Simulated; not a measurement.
**Self-consistent states of FeAgO2 (R-3m)**

Level of theory: PBE+U, U_eff = 5.0 eV (Dudarev form) on Fe d, fully localised double counting, scalar-relativistic datasets, 420 eV, PAW set soft_2, 7×7×7 mesh, Gaussian smearing of 0.05 eV; plane-wave PAW code unnamed.

```
Fe Ag O
1.0
     1.51955    0.87731    6.19667
    -1.51955    0.87731    6.19667
     0.00000   -1.75463    6.19667
Fe Ag O
1 1 2
Cartesian
  0.0000 0.0000 9.2950
  0.0000 0.0000 0.0000
  0.0000 0.0000 2.0672
  0.0000 0.0000 16.5228
```

The structure is that of a cell as deposited in COD, unrelaxed.

Cell and atoms stay fixed, and the cell was started in 7 ways, without spin–orbit coupling. The starts were built for 5 d electrons on Fe, a formal count that the converged states needn't keep. Starting moments of the plain starts: Fe1 5.00 μB (atoms counted from 1).

Energies count from the lowest free state found; constrained states (a lock kept on the moments, or spin off) can lie above or below free ones. A natural orbital (eigenvector of a shell's occupation matrix) is counted as filled above 0.75 (0.9 in a metal) and as partly filled from 0.35 up to that; ↑ and ↓ are the spin channels.

```csv
state,reached from,ΔE (meV/atom),gap (eV),P (GPa),cell spin moment (μB),site spin moments (μB),shell filling,Hubbard energy (eV/cell),flags
1,"typed shells with each spin channel wholly full or empty (5+0 electrons), held for 5 iterations; random orbitals: random mixtures, one electron fewer (draw 7); from atoms, default search; 2 more",0.0,1.13,7.0,5.00,Fe 3.96; O 0.28,"Fe 5↑ 0↓, 5.78 e",1.57,–
2,"random orbitals: single harmonics, lower spin (4+1 electrons) (draw 4)",111.5,metal,3.5,3.00,Fe 3.01; Ag -0.07; O -0.14,"Fe 4↑(+1 partly) 1↓, 6.12 e",1.56,occupations loosely converged
3,"random orbitals: pairs of harmonics, lower spin (3+2 electrons) (draw 8)",213.2,1.10,-7.7,1.00,Fe 1.11; O -0.12,"Fe 3↑(+2 partly) 2↓, 6.22 e",2.20,occupations loosely converged
```

The lowest free state (state 1) has 5 d electrons in filled orbitals, 5 of them unpaired, the high-spin filling, a gap of 1.13 eV and a whole-number cell moment of 5 μB, as a collinear insulator must have. Its natural occupations are Fe1 spin up: 0.99 0.99 1.00 1.00 1.00; Fe1 spin down: 0.06 0.07 0.07 0.30 0.30. Since all bands are wholly filled or empty, the fractional occupations (0.30) come from mixing of the shell with the neighbours' orbitals (covalency), not from partly filled bands.

State 2 lies 111.5 meV/atom higher, or 0.45 eV per cell. It has no gap on the mesh (a metal), yet a whole-number cell moment of 3 μB, as a half-metal would have; natural occupations Fe1 spin up: 0.78 0.93 0.99 1.00 1.00; Fe1 spin down: 0.04 0.05 0.16 0.19 0.99. The shells hold 6.12 electrons in state 2 and 5.78 in state 1. With J = 0 the Hubbard energy is (U/2) Σ λ(1 − λ), a penalty on fractional natural occupations. The sums Σ λ(1 − λ) over the cell's shells are 0.63 for state 1 and 0.62 for state 2, which at U/2 = 2.50 eV give 1.57 and 1.56 eV per cell. The two differ by 0.01 eV, within U times the program's tolerance on the occupations (0.02), so the energy difference isn't parted into terms.

State 3 lies 213.2 meV/atom higher, or 0.85 eV per cell. It has 5 d electrons in filled orbitals, 1 of them unpaired, the low-spin filling (Hund's first rule gives 5 unpaired), a gap of 1.10 eV and a whole-number cell moment of 1 μB, as a collinear insulator must have; natural occupations Fe1 spin up: 0.38 0.38 0.99 0.99 1.00; Fe1 spin down: 0.04 0.22 0.22 1.00 1.00. The shells hold 6.22 electrons in state 3 and 5.78 in state 1. Its Hubbard energy is 2.20 eV per cell, against 1.57 eV in state 1. Of the difference of 0.85 eV per cell, the Hubbard term gives 0.64 eV and all other terms 0.22 eV, so most of it is the Hubbard term.

With one Fe ion in the cell, Fe moments can't oppose each other.

In the lowest free state the fixed cell carries a pressure of 7.0 GPa (the cell is smaller than this level of theory would relax to); relaxing would change energies and could change the order of close states.

A still lower state can't be excluded. For metallic states the mesh is coarse, so energy differences carry some meV/atom. Spin–orbit coupling is left out. U is one value of a scan, not fitted to this compound, so the states needn't resemble the real material's. A gap on the mesh alone may shrink between mesh points. Site moments are integrated in small spheres and here fall short of the shell's N↑ − N↓.

Run times: 11 timed runs behind this (inputs of 4 atoms) took 6.8 s to 3.5 min of wall time each (median 11 s), on 2 threads of Intel Xeon 6975P-C (Granite Rapids). Launch command: `dft run input.yaml --threads 2 --pin off --max-ram 3072MiB --backend cpu --events-out ev --progress --plain --runs-dir out`. The hosts were shared with other jobs. The program was a development build.
